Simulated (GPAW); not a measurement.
CdO:

```
Cd O
1.0
     3.64389    0.00000    0.00000
    -1.82195    3.15571    0.00000
     0.00000    0.00000    5.72849
Cd O
2 2
Direct
  0.33333 0.66667 0.99866
  0.66667 0.33333 0.49866
  0.33333 0.66667 0.38624
  0.66667 0.33333 0.88624
```

Measurements of this composition are mostly on another form, of space group No. 225.

* Program: GPAW 26.7.0
* Task: relaxation of cell and atoms
* Functional: PBE
* Potentials or basis: GPAW PAW data sets (gpaw-data 1.2.1)
* Cutoff: 800 eV
* Basis: pw
* k mesh: 5 × 5 × 3
* Occupations: fermi-dirac, width 0.05 eV
* Spin: no spin polarisation

At the start: pressure 2.1 GPa; volume 16.47 Å³/atom.

**Question.** Where does the relaxation end?

**Answer.** Over 3 steps the energy falls by 2.4 meV/atom and the volume is 16.81 Å³/atom (+2.1 %); space group P6_3mc (No. 186, to 0.05 Å).

The path:
| step | energy change (eV) | largest force (eV/Å) | pressure (GPa) | volume (Å³) |
| --- | --- | --- | --- | --- |
| 1 | 0.0000 | 0.0068 | 2.09 | 65.87 |
| 2 | -0.0020 | 0.0049 | 1.86 | 66.02 |
| 3 | -0.0097 | 0.0083 | 0.05 | 67.25 |

Final structure:
```cif
data_structure
_symmetry_space_group_name_H-M 'P 1'
_symmetry_Int_Tables_number 1
_cell_length_a 3.6690
_cell_length_b 3.6690
_cell_length_c 5.7683
_cell_angle_alpha 90.000
_cell_angle_beta 90.000
_cell_angle_gamma 120.000
_cell_volume 67.25
loop_
_atom_site_label
_atom_site_type_symbol
_atom_site_fract_x
_atom_site_fract_y
_atom_site_fract_z
_atom_site_occupancy
Cd1 Cd 0.33333 0.66667 0.99854 1
Cd2 Cd 0.66667 0.33333 0.49854 1
O1 O 0.33333 0.66667 0.38636 1
O2 O 0.66667 0.33333 0.88636 1
```

Caveat: the k mesh is coarse (spacing up to 0.40 Å⁻¹), so the values aren't converged; the real-space grid changes only in steps as the cell moves.

Time and hardware: the PBE cell relaxation behind this (4 atoms in its input) took 66 s (wall time) on one thread of Arm Neoverse V2. The host was shared with other jobs.
